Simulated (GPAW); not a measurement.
Crystal: SiC.

```xyz
8
Lattice="3.0757 0.0000 0.0000 -1.5378 2.6636 0.0000 0.0000 0.0000 10.0706" Properties=species:S:1:pos:R:3 pbc="T T T"
Si    0.0000    0.0000    1.8922
Si    0.0000    0.0000    6.9275
Si    0.0000    1.7758    4.4094
Si    1.5378    0.8879    9.4447
C     0.0000    0.0000    0.0046
C     0.0000    0.0000    5.0400
C     0.0000    1.7758    2.5157
C     1.5378    0.8879    7.5510
```

The cell is a database's computed one.

```yaml
Program: GPAW 26.7.0
Task: relaxation of cell and atoms
Functional: RPBE
Dispersion: D3
Potentials_or_basis: the program's PAW data sets (release 1.2.1) made for this functional
Cutoff: 800 eV
Basis: pw
k_mesh: 6 × 6 × 2
Occupations: fermi-dirac, width 0.05 eV
Spin: no spin polarisation
```

At the start: pressure 4.3 GPa; volume 10.31 Å³/atom.

Q: How do energy, volume and symmetry change on relaxing?

A: Over 7 steps the energy falls by 3.0 meV/atom and the volume is 10.50 Å³/atom (+1.8 %); space group P6_3mc (No. 186, to 0.05 Å).

The path:
```tsv
step	energy change (eV)	largest force (eV/Å)	pressure (GPa)	volume (Å³)
1	0.0000	0.0065	4.33	82.50
2	-0.0024	0.0040	4.09	82.59
3	-0.0067	0.0009	3.62	82.76
4	-0.0120	0.0046	2.96	83.00
5	-0.0172	0.0058	2.14	83.30
6	-0.0214	0.0033	1.22	83.65
7	-0.0238	0.0018	0.25	84.02
```

Final structure:
```
CELL_PARAMETERS angstrom
3.09451 0.00000 0.00000
-1.54726 2.67993 0.00000
0.00000 0.00000 10.13145
ATOMIC_POSITIONS crystal
Si 0.00000 0.00000 0.18787
Si 0.00000 0.00000 0.68787
Si 0.33333 0.66667 0.43785
Si 0.66667 0.33333 0.93785
C 0.00000 0.00000 0.00048
C 0.00000 0.00000 0.50048
C 0.33333 0.66667 0.24980
C 0.66667 0.33333 0.74980
```

Caveat: the k mesh is coarse; the real-space grid changes only in steps as the cell moves.

Cost: the RPBE+D3 cell relaxation behind this (8 atoms in its input) took 3.9 min (wall time) on one thread of Intel Xeon Platinum 8488C (Sapphire Rapids). The host was shared with other jobs.
